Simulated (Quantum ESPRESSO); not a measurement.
Crystal: PbO (Litharge).

```
CELL_PARAMETERS angstrom
3.99000 0.00000 0.00000
0.00000 3.99000 0.00000
0.00000 0.00000 5.01000
ATOMIC_POSITIONS crystal
Pb 0.50000 0.00000 0.76000
Pb 0.00000 0.50000 0.24000
O 0.50000 0.50000 0.00000
O 0.00000 0.00000 0.00000
```

| Property | Result |
| --- | --- |
| Program | Quantum ESPRESSO 7.5 |
| Task | relaxation of cell and atoms |
| Functional | PBEsol |
| Dispersion | rVV10 |
| Potentials or basis | GBRV 1.5 PBEsol |
| Cutoff | 612 eV |
| Density cutoff | 4898 eV |
| k mesh | 6 × 6 × 5 |
| Occupations | fermi-dirac, width 0.05 eV |
| Spin | no spin polarisation |

At the start: pressure -4.0 GPa; volume 19.94 Å³/atom.

Task: Where does the relaxation end?

Result: Over 12 steps the energy falls by 19.2 meV/atom and the volume is 17.98 Å³/atom (-9.9 %); space group P4/nmm (No. 129, to 0.05 Å).

Step by step:
```
step  energy change (eV)  largest force (eV/Å)  pressure (GPa)  volume (Å³)
   1              0.0000                0.3583           -3.99        79.76
   2             -0.0123                0.2098           -3.32        79.34
   3             -0.0312                0.2841           -0.93        77.77
   4             -0.0338                0.2867           -0.80        77.53
   5             -0.0530                0.0113            0.40        74.01
   6             -0.0544                0.0085            0.06        74.46
   7             -0.0555                0.0037           -0.14        74.64
   8             -0.0598                0.0448           -0.70        74.91
   9             -0.0658                0.0774           -1.12        74.71
  10             -0.0734                0.0860           -1.14        73.60
  11             -0.0765                0.0488           -0.54        72.31
  12             -0.0769                0.0139           -0.12        71.90
```

Final structure:
```xyz
4
Lattice="3.9642 0.0000 0.0000 0.0000 3.9642 0.0000 0.0000 0.0000 4.5754" Properties=species:S:1:pos:R:3 pbc="T T T"
Pb    1.9821    0.0000    3.4007
Pb    0.0000    1.9821    1.1747
O     1.9821    1.9821    0.0000
O     0.0000    0.0000    0.0000
```

Caveat: rVV10's parameter b was fitted to another functional.

Cost: the Quantum ESPRESSO run behind this (4 atoms in its input) took 6.7 min of wall time on 2 MPI ranks of Arm Neoverse V2. The host was shared with other jobs, which can slow a run.
